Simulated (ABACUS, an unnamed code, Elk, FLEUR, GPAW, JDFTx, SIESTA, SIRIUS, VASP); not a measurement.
## One calculation of BAs, 10 ways

```
As B
1.0
     0.00000    2.38850    2.38850
     2.38850    0.00000    2.38850
     2.38850    2.38850    0.00000
As B
1 1
Direct
  0.75000 0.75000 0.75000
  0.00000 0.00000 0.00000
```

Alike in all runs: task equation of state; functional PBEsol; k mesh 10 × 10 × 10; occupations fermi-dirac, width 0.05 eV; no spin polarisation; no spin-orbit coupling.

```tsv
program and potentials	plane-wave cutoff (eV)	notes	equilibrium volume (Å³/atom)	bulk modulus (GPa)
ABACUS, PseudoDojo NC SR 0.4.1 PBEsol standard, plane waves	1143	-	13.56	140.2
JDFTx, PseudoDojo-SR-PBEsol-0.4.1-standard with smoothed tails	1143	-	13.56	140.2
Elk, all-electron APW+lo, large basis	-	-	13.55	140.4
SIESTA, files PseudoDojo sr-pbesol-0.4.1-standard, DZP (energy shift 0.003 Ry; two zetas on semicore shells)	-	atomic basis	13.78	127.7
VASP, PBE PAW files As, B, 520 eV	520	potentials made for PBE	13.64	140.7
GPAW, PAW data sets generated for this functional	800	-	?	?
unnamed code, all-electron LAPW, scalar-relativistic	-	-	13.54	140.3
SIRIUS, all-electron FP-LAPW, apw+lo standard	-	-	13.55	140.3
SIRIUS, PseudoDojo 0.4.1 PBEsol standard (scalar relativistic)	1152	-	13.56	140.2
FLEUR, all-electron, FLAPW	-	-	13.54	140.3
```

**Question.** Estimate from the other rows what the run with GPAW, PAW data sets generated for this functional gave.

**Answer.** Equilibrium volume 13.61 Å³/atom; bulk modulus 141.3 GPa. The other rows, which needn't bracket it: equilibrium volume 13.54 to 13.78; bulk modulus 127.7 to 140.7.

Cost (inputs of 2 atoms): PBEsol single point in Elk, 25 min on 4 threads. Time covers all that its run computed. The hosts were shared.
